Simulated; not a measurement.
Crystal: WN2.

```xyz
3
Lattice="1.4450 0.8343 5.4667 -1.4450 0.8343 5.4667 0.0000 -1.6685 5.4667" Properties=species:S:1:pos:R:3 pbc="T T T"
W     0.0000    0.0000    0.0000
N     0.0000    0.0000   13.4972
N     0.0000    0.0000    2.9028
```

```yaml
Program: an electronic-structure code
Task: relaxation of cell and atoms
Functional: revPBE
Dispersion: D4
Potentials_or_basis: built-in PAW
Cutoff: "420 eV (not typed: the program's choice for these potentials)"
k_mesh: 11 × 11 × 11
Occupations: fermi-dirac, width 0.05 eV
Spin: no spin polarisation
```

At the start: volume 13.18 Å³/atom.

Where does the relaxation end?

It ends after 15 steps and the volume is 11.86 Å³/atom (-10.0 %); space group R-3m (No. 166, to 0.05 Å).

The path:
| step | energy change (eV) | largest force (eV/Å) | volume (Å³) |
| --- | --- | --- | --- |
| 1 | 0.0000 | 0.3801 | 39.54 |
| 2 | -0.4059 | 1.2394 | 35.12 |
| 3 | -0.9111 | 1.9182 | 30.39 |
| 4 | -1.5211 | 2.7148 | 27.52 |
| 5 | -2.6614 | 3.4681 | 26.88 |
| 6 | -4.4188 | 4.4053 | 27.17 |
| 7 | -6.3820 | 3.6361 | 27.97 |
| 8 | -7.4577 | 1.5107 | 30.22 |
| 9 | -7.7780 | 0.3901 | 33.31 |
| 10 | -7.8419 | 0.1011 | 34.68 |
| 11 | -7.8459 | 0.0494 | 35.70 |
| 12 | -7.8462 | 0.0050 | 35.69 |
| 13 | -7.8476 | 0.0045 | 35.69 |
| 14 | -7.8481 | 0.0033 | 35.58 |
| 15 | -7.8478 | 0.0032 | 35.58 |

Final structure:
```xyz
3
Lattice="1.5000 0.8660 4.5650 -1.5000 0.8660 4.5650 0.0000 -1.7321 4.5650" Properties=species:S:1:pos:R:3 pbc="T T T"
W     0.0000    0.0000    0.0000
N     0.0000    0.0000   10.1701
N     0.0000    0.0000    3.5250
```

Caveat: the plane-wave basis is chosen anew once the cell has moved, so the energies of steps on either side of that aren't comparable; the pressure holds a Pulay correction of +0.5 GPa for the finite cutoff; the volume moved by -10 % from the deposited cell, more than functionals usually miss; the PAW data sets come from PBE, with cores solved anew for the run's functional, which leaves a small shift of forces and pressure.

Run time: a run of the revPBE+D4 cell relaxation behind this (3 atoms in its input) took 69 s of wall time on one thread of Intel Xeon at 2.3 GHz, with a peak memory of 0.42 GiB. Launch command: `dft run input.yaml --threads 1 --pin off --max-ram 3584MiB --backend cpu --events-out ev --progress --plain --runs-dir out`. The host was shared with other jobs. The program was a development build.
